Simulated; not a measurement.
Run this with the Python package of the program (0.2.0) and show what comes out.

`scf.py`
```python
# -*- coding: utf-8 -*-
"""SCF run for Ti3Sb."""

from pathlib import Path
import warnings

import dft as az
import numpy as np


def main():
    warnings.simplefilter("ignore", az.DeckWarning)

    lattice = az.Lattice.of(
        [5.2183, 0.0, 0.0],
        [0.0, 5.2183, 0.0],
        [0.0, 0.0, 5.2183],
    )
    sites = [
        ("Ti", [0.0, 0.5, 0.25]),
        ("Ti", [0.0, 0.5, 0.75]),
        ("Ti", [0.25, 0.0, 0.5]),
        ("Ti", [0.75, 0.0, 0.5]),
        ("Ti", [0.5, 0.75, 0.0]),
        ("Ti", [0.5, 0.25, 0.0]),
        ("Sb", [0.0, 0.0, 0.0]),
        ("Sb", [0.5, 0.5, 0.5]),
    ]
    system = az.Crystal(lattice=lattice)
    for symbol, position in sites:
        system = system.atom(symbol, position)

    # settings of the run
    model = (
        system.calculation()
        .functional("pbe")
        .basis(38 * az.Ry)
        .kpoints(5, 5, 5)
        .occupations("fermi_dirac", width=0.15)
        .compute(density=True, potential=True, electron_localization_function=True, output_files={"volumetric_format": "npy"})
    )
    done = model.run()
    summary = done.report

    n_atoms = len(summary["lattice"]["sites"])
    print("F =", round(summary["free_energy_ev"], 4), "eV for", n_atoms, "atoms")
    print("E(sigma -> 0) =", round(summary["energy_sigma0_ev"], 4), "eV, TS =", round(summary["entropy_ts_ev"], 5), "eV")
    print("closed by", summary["closed_by"], "after", summary["n_iterations"], "iterations")

    print(model.to_yaml())

    folder = Path(done.write_results("fields"))
    for name in sorted(p.name for p in folder.glob("*.npy")):
        field = np.load(folder / name)
        print(f"{name:16s} {str(field.shape):16s} min {field.min():10.4f}  mean {field.mean():10.4f}  max {field.max():10.4f}")


if __name__ == "__main__":
    main()
```

Output of `python scf.py`:
```text
F = -27970.5147 eV for 8 atoms
E(sigma -> 0) = -27970.0744 eV, TS = 0.88068 eV
closed by deck_thresholds after 6 iterations
crystal:
  lattice:
    - [5.2183, 0.0, 0.0]
    - [0.0, 5.2183, 0.0]
    - [0.0, 0.0, 5.2183]
  atoms:
    - { symbol: Ti, position: [0.0, 0.5, 0.25] }
    - { symbol: Ti, position: [0.0, 0.5, 0.75] }
    - { symbol: Ti, position: [0.25, 0.0, 0.5] }
    - { symbol: Ti, position: [0.75, 0.0, 0.5] }
    - { symbol: Ti, position: [0.5, 0.75, 0.0] }
    - { symbol: Ti, position: [0.5, 0.25, 0.0] }
    - { symbol: Sb, position: [0.0, 0.0, 0.0] }
    - { symbol: Sb, position: [0.5, 0.5, 0.5] }
basis:
  ecutwfc: 517.016338673772
kpoints:
  mp_grid:
    grid: [5, 5, 5]
hamiltonian:
  xc: pbe
scf:
  occupations:
    method: fermi_dirac
    width: 0.15
output:
  write_density: true
  write_potential: true
  volumetric_format: npy
  elf: true

elf.npy          (40, 40, 40)     min     0.0000  mean     0.3324  max     0.7119
rho.npy          (40, 40, 40)     min     0.1402  mean     0.7178  max    23.2434
v_es.npy         (40, 40, 40)     min   -24.0400  mean     7.4316  max    17.1710
v_tot.npy        (40, 40, 40)     min   -47.2065  mean    -3.9136  max     7.7407
```

What to keep in mind:
- Absolute energies stand on the zero of these potentials, so only differences at equal settings mean something. A total without «per atom» is that of the cell as typed.
- No spin polarisation was allowed.
- The mesh is modest for a metal, so energies can be off by several to tens of meV an atom and pressures by half a GPa or more; differences at equal mesh fare better.
- Densities and potentials on the grid are those of the valence electrons, and inside the cores they hang on the potentials used.
- The starting cell is as deposited in a crystallographic database; the results hold for this polymorph, which needn't be the stable one.
- Cost: roughly 7 core-seconds.

(A comment or docstring line of the script was reworded after the run, the code is as it ran; lines on the test bed's own set-up are left out of the output.)
